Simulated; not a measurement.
EuO under changes of volume

One of the cells (17.013 Å³/atom); the others are scaled copies at fixed shape and fractional positions:

```xyz
2
Lattice="0.0000 2.5720 2.5720 2.5720 0.0000 2.5720 2.5720 2.5720 0.0000" Properties=species:S:1:pos:R:3 pbc="T T T"
Eu    0.0000    0.0000    0.0000
O     2.5720    2.5720    2.5720
```

* Program: an electronic-structure code
* Functional: BLYP
* Dispersion: D4
* Potentials or basis: built-in PAW
* Cutoff: 420 eV (not typed: the program's choice for these potentials)
* k mesh: 9 × 9 × 9
* Occupations: fermi-dirac, width 0.05 eV
* Spin: collinear spin, ferromagnetic start
* Starting moments: [7.0, 0.0] μB

```tsv
volume (Å³/atom)	energy over the lowest point (meV/atom)	pressure (GPa)	moment (μB per cell)
15.992	?	?	?
16.333	0.00	-0.9	6.93
16.673	3.63	-2.7	6.94
17.013	10.89	-4.3	6.95
17.354	21.50	-5.7	6.96
17.694	34.98	-7.0	6.97
18.034	51.03	-8.2	6.98
```

**Question.** What does the run at 15.992 Å³/atom give?

**Answer.** Energy over the lowest point 0.42 meV/atom; pressure 1.2 GPa; moment 6.91 μB per cell.

Worked out: A Birch-Murnaghan fit of order 3 (a polynomial in V^(-2/3)) to the other rows has its minimum at 16.20 Å³/atom, just outside them, with B0 = V·E''(V) = 97 GPa and B' = 4.6. It gives 0.53 meV/atom at 15.992 Å³/atom, against the run's 0.42, and -dE/dV = 1.3 GPa, against 1.2. A straight line through the other rows of the moment, of slope 0.0294 μB per Å³/atom, extrapolates to 6.92 μB, against the run's 6.91.

Energies are extrapolated to zero smearing.

Caveats: a cell with one magnetic atom can't hold antiferromagnetic order, which such compounds often take; without U or exact exchange the f levels are misplaced, which can close gaps and shift moments and volumes; pairwise dispersion overbinds metals, which lowers pressure and volume; the PAW data sets come from PBE, with cores solved anew for the run's functional, which leaves a small shift of forces and pressure.

Time and hardware: 7 timed runs behind this (BLYP+D4 single point; inputs of 2 atoms) needed 1.1 to 1.4 s of wall time each (median 1.3 s), on 2 threads of AMD EPYC 9B45 (Zen 5). Launch command: `dft run input.yaml --threads 2 --pin off --max-ram 5120MiB --backend cpu --events-out ev --progress --plain --runs-dir out`. The hosts were shared, so the times are rough. The program was a development build.
